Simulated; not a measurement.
Property card for ZrCo3B2

The calculation used an electronic-structure code, DFT PBE, scalar-relativistic, plane waves, PAW.

Plane waves to 420 eV, a k mesh through Γ of 9×9×12 on the computed 6-atom cell and Gaussian smearing (0.10 eV); no spin polarisation.

The structure is relaxed at this level of theory with its symmetry kept. Whether it is the stable form of this composition wasn't checked.

```
CELL_PARAMETERS angstrom
4.84888 0.00000 0.00000
-2.42444 4.19925 0.00000
0.00000 0.00000 3.04855
ATOMIC_POSITIONS crystal
Zr 0.00000 0.00000 0.00000
Co 0.50000 0.00000 0.50000
Co 0.50000 0.50000 0.50000
Co 0.00000 0.50000 0.50000
B 0.33333 0.66667 0.00000
B 0.66667 0.33333 0.00000
```

- Space group: P6/mmm (No. 191)
- Volume per atom: 10.35 Å³
- Formation energy from the elements' standard states (uncorrected): -0.574 eV/atom
- Kohn–Sham band gap: none (metal)
- Density of states at the Fermi level: 3.75 states/eV per cell
- Löwdin character within 0.5 eV of the Fermi level: Co 3d 62 %, Zr 4d 20 %, B 2p 11 %
- Bulk modulus: 247 GPa
- Its pressure derivative: 4.2
- Bader charges (e): Zr (1 in the cell) 1.62, Co (3 in the cell) -0.26, B (2 in the cell) -0.43

A ferromagnetic start lost its moments in a first run, so spin was left out; other magnetic orders weren't tried.

Cost: 12 of the runs behind this (inputs of 2 to 12 atoms) took 0.82 to 98 s of wall time each (median 42 s), on 1 to 8 threads (processor not recorded). Among them: PBE fixed-volume relaxation (7 runs), 29 to 50 s each on one thread; PBE cell relaxation, 77 s on one thread; PBE single point, 98 s on one thread. The times give a sense of scale, and aren't a controlled comparison. The program was a development build.
